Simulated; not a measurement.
Input and command of a calculation (plane waves; scalar-relativistic PAW potentials unless the input names others):

```yaml
crystal:
  lattice:
    - [2.0481868492, 1.1825212288, 6.4033324781]
    - [-2.0481868492, 1.1825212288, 6.4033324781]
    - [0.0, -2.3650424575, 6.4033324781]
  atoms:
    - { symbol: Ba, position: [0.5, 0.5, 0.5] }
    - { symbol: Hg, position: [0.0, 0.0, 0.0] }
    - { symbol: O, position: [0.8981356695, 0.8981356695, 0.8981356695] }
    - { symbol: O, position: [0.1018643305, 0.1018643305, 0.1018643305] }
basis:
  ecutwfc: 420
kpoints:
  mp_grid: { grid: [7, 7, 7] }
hamiltonian:
  xc: pbesol
scf:
  occupations: { method: gaussian, width: 0.05 }
output:
  forces: true
  eigenvalues: true
  stress: true
```

```bash
dft run input.yaml --threads 1 --pin off --max-ram 2560MiB --backend cpu --events-out ev --progress --plain --runs-dir out
```

Abridged log:
```
Basis set: ecut = 420 eV, 1815 PW (Γ), FFT grids on a1−a3, a2−a3, a3, exchange–correlation on 60×60×96 points (8 copies of the dense FFT grid, shifted against one another)
Bands: 26, of which v1, the nominal top of the filled ones, is band 21 counted from 1 (20 counted from 0)
Symmetry: 12 space group operations
k-points: 44 of 343
SCF iter   1: F=—  HF=-20653.939053 eV  |F-HF|=—  |Δ(HF+E_count)|=         —  Δρ=1.05e-2  dr2=9.31e-2  ethr=1.77e-3  ⟨swp⟩=8.0  Hψ=5946  notcnv=0
SCF iter   2: F=—  HF=-20653.919736 eV  |F-HF|=—  |Δ(HF+E_count)|=   1.93e-2  Δρ=3.35e-3  dr2=1.03e-2  ethr=2.22e-4  ⟨swp⟩=2.8  Hψ=2622  notcnv=0  defer=44
SCF iter   3: F=—  HF=-20653.918116 eV  |F-HF|=—  |Δ(HF+E_count)|=   1.62e-3  Δρ=9.31e-4  dr2=1.47e-3  ethr=2.46e-5  ⟨swp⟩=2.0  Hψ=1773  notcnv=0
automatic band count: iteration 3 solves 25 bands in place of 26: the levels show a gap, and the empty bands left out lie too high to hold charge; the band table lists the bands solved (type scf.n_extra_bands for more)
SCF iter   4: F=—  HF=-20653.918170 eV  |F-HF|=—  |Δ(HF+E_count)|=   5.46e-5  Δρ=3.01e-4  dr2=1.46e-4  ethr=3.50e-6  ⟨swp⟩=2.0  Hψ=1859  notcnv=0
SCF iter   5: F=—  HF=-20653.918216 eV  |F-HF|=—  |Δ(HF+E_count)|=   4.53e-5  Δρ=7.81e-5  dr2=7.17e-6  ethr=3.47e-7  ⟨swp⟩=2.5  Hψ=1874  notcnv=0
SCF iter   6: F=—  HF=-20653.918204 eV  |F-HF|=—  |Δ(HF+E_count)|=   1.19e-5  Δρ=2.03e-5  dr2=4.20e-7  ethr=1.71e-8  ⟨swp⟩=2.0  Hψ=1888  notcnv=0
SCF iter   7: F=-20653.918204 eV  HF=-20653.918204 eV  |F-HF|=1.64e-8  |Δ(HF+E_count)|=   6.43e-7  Δρ=6.10e-6  dr2=3.52e-8  ethr=2.38e-10  ⟨swp⟩=8.1  Hψ=5870  notcnv=0
SCF 1 converged in 7 iterations: F = -20653.918204 eV  dr2 = 3.52e-8
SCF converged after 7 iterations
Free energy (F): -20653.918204 eV
Harris-Foulkes:  -20653.918204 eV  (|F-HF|=1.64e-8)
Internal energy: -20653.918204 eV  (E = F + TS)
E sigma→0 (E₀):  -20653.918204 eV
Fermi energy:    7.679693 eV
--- Forces (eV/Å), atoms counted from 1 ---
  atom   1  Ba     0.00000000     0.00000000     0.00000000
  atom   2  Hg     0.00000000     0.00000000     0.00000000
  atom   3  O      0.00000000     0.00000000    -0.00154519
  atom   4  O      0.00000000     0.00000000     0.00154519
--- Stress (GPa, compression-positive) ---
       -0.004542       0.000000       0.000000
        0.000000      -0.004542       0.000000
        0.000000       0.000000       0.003132
  P = ⅓ Tr σ = -0.0020 GPa (-0.020 kbar)
```

Apart from outputs and empty bands, the input differs from a reference run on usual settings in kpoints.mp_grid.grid: [9, 9, 9] → [7, 7, 7]. The reference, at the same geometry, gave pressure 0.00 GPa, largest force 0.002 eV/Å, gap on the mesh 2.50 eV. This run converged in 7 SCF iterations (reference: 7) with an energy at zero smearing 0.02 meV/atom above the reference's, pressure 0.00 GPa, largest force 0.002 eV/Å, gap on the mesh 2.51 eV. Its k mesh is looser than usual, yet energy, pressure and forces hardly moved.

It took 3.1 s on 1 thread of Intel(R) Xeon(R) 6975P-C (Granite Rapids), on a shared host, peak memory 0.43 GiB.